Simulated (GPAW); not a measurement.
Crystal: PtS.

```
Pt S
1.0
     3.49446    0.00000    0.00000
     0.00000    3.49446    0.00000
     0.00000    0.00000    6.11629
Pt S
2 2
Direct
  0.00000 0.50000 0.00000
  0.50000 0.00000 0.50000
  0.00000 0.00000 0.25000
  0.00000 0.00000 0.75000
```

The cell comes from a database or a generator and needn't be the stable form of this composition.

```yaml
Program: GPAW 26.7.0
Task: single point
Functional: PBE
Potentials_or_basis: GPAW PAW data sets (gpaw-data 1.2.1)
Cutoff: 600 eV
Basis: pw
k_mesh: 8 × 8 × 5
Occupations: fermi-dirac, width 0.05 eV
Spin: no spin polarisation
```

On this cell: pressure 2.9 GPa; largest force under 0.003 eV/Å; band gap on the k mesh 0.38 eV, direct.

The same run follows on a disturbed copy (atoms moved at random, drawn with an rms of 0.05 Å):

```
CELL_PARAMETERS angstrom
3.49446 0.00000 0.00000
0.00000 3.49446 0.00000
0.00000 0.00000 6.11629
ATOMIC_POSITIONS crystal
Pt 0.03214 0.51494 0.00349
Pt 0.49434 0.00818 0.50058
S 0.00116 0.98373 0.25255
S 0.98112 0.99558 0.75215
```

Problem. What does the disturbed cell give?

Solution. The energy moves by +50.0 meV/atom; pressure 3.5 GPa; largest force 2.113 eV/Å; band gap on the k mesh 0.37 eV, direct.

Forces in eV/Å, atoms in the order of the input:
```
Pt  -0.969 -1.857 -0.274
Pt  -0.574 -0.663  0.167
S    0.363  1.516  0.094
S    1.180  1.005  0.014
```

Stress tensor (GPa, compression positive):
```
 2.91 -0.46  2.31
-0.46  3.45  1.50
 2.31  1.50  4.00
```

Caveats: spin-orbit coupling is left out, which moves the levels of the heavy elements; an odd mesh through Γ misses points on the zone boundary, where band edges often lie.

Cost: of two timed runs behind this (PBE single point; inputs of 4 atoms), the shorter needed 2 min of wall time and the longer 4.1 min, on one thread of Arm Neoverse V2. The hosts were shared, so the times are rough.
